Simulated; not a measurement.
## Magnetic orders of FeBiO3

Level of theory: DFT PBE+U, scalar-relativistic, plane waves, PAW.

```
CELL_PARAMETERS angstrom
2.78471 1.60775 2.29756
-2.78471 1.60775 2.29756
0.00000 -3.21551 2.29756
ATOMIC_POSITIONS crystal
Fe 0.50000 0.50000 0.50000
Bi 0.00000 0.00000 0.00000
O 0.00000 0.50000 0.50000
O 0.50000 0.00000 0.50000
O 0.50000 0.50000 0.00000
```

- plane-wave cutoff: 420 eV
- Γ-centred k-mesh: 12×12×12
- occupation rule: Gaussian smearing, 0.05 eV
- U_eff on Löwdin-orthogonalised atomic d orbitals: Fe 4 eV
- list of starting moments (μB, in atom order): 4 0 0 0 0
- check for lower electronic states after the SCF: on

All runs keep this geometry, which stands near equilibrium for the lowest state (largest force there 0.000 eV/Å, pressure 0.3 GPa) and needn't be a stable compound; relaxing each order would shift the differences by some 70 meV/atom, going by the pressures and a bulk modulus of about 150 GPa. Site moments are spin moments in atom-centred spheres that scale with the neighbour distance. The states are those that the runs reached from these starts; a lower one can exist. No antiferromagnetic start is among these.

```
        start ends energy above lowest (meV/atom) site moments (μB) gap on mesh (eV) P (GPa)
      no spin non-magnetic                             328          none over 0.05             metal    -16.0
ferromagnetic ferromagnetic                            0.00  Fe +3.93, O +0.19 (×3) metal      0.3
```

Symmetry holds off the tilts and polar distortions that many cubic perovskites undergo.

Of two timed runs behind this (PBE+U single point; inputs of 5 atoms), the shorter took 21 s of wall time and the longer 37 s, on one thread of Intel Xeon 6975P-C (Granite Rapids). Launch command: `dft run input.yaml --threads 1 --pin off --max-ram 2560MiB --backend cpu --events-out ev --progress --plain --runs-dir out`. The hosts were shared with other jobs. The program was a development build.
